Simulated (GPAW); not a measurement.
Pb:

```
Pb
1.0
     0.00000    2.47502    2.47502
     2.47502    0.00000    2.47502
     2.47502    2.47502    0.00000
Pb
1
Direct
  0.00000 0.00000 0.00000
```

* Program: GPAW 26.7.0
* Task: relaxation of cell and atoms
* Functional: LDA
* Potentials or basis: the program's PAW data sets (release 1.2.1) made for this functional
* Cutoff: 600 eV
* Basis: pw
* k mesh: 9 × 9 × 9
* Occupations: fermi-dirac, width 0.05 eV
* Spin: no spin polarisation

At the start: pressure -2.4 GPa; volume 30.32 Å³/atom.

**Question.** How do energy, volume and symmetry change on relaxing?

**Answer.** Over 4 steps the energy falls by 11.6 meV/atom and the volume is 28.86 Å³/atom (-4.8 %); space group Fm-3m (No. 225, to 0.05 Å).

Step by step:
| step | energy change (eV) | largest force (eV/Å) | pressure (GPa) | volume (Å³) |
| --- | --- | --- | --- | --- |
| 1 | 0.0000 | 0.0000 | -2.41 | 30.32 |
| 2 | -0.0073 | 0.0000 | -1.54 | 29.74 |
| 3 | -0.0115 | 0.0000 | 0.14 | 28.78 |
| 4 | -0.0116 | 0.0000 | 0.00 | 28.86 |

Final structure:
```yaml
crystal:
  lattice:
    - [0.00000, 2.43446, 2.43446]
    - [2.43446, 0.00000, 2.43446]
    - [2.43446, 2.43446, 0.00000]
  atoms:
    - { symbol: Pb, position: [0.00000, 0.00000, 0.00000] }
```

The cell as given is a measured one (30.32 Å³/atom); LDA puts the equilibrium volume -4.8 % from it, thermal expansion not counted.

Caveat: the real-space grid changes only in steps as the cell moves.

The LDA cell relaxation behind this took 21 s of wall time on one thread of Arm Neoverse V2. The host was shared with other jobs, which can slow a run.
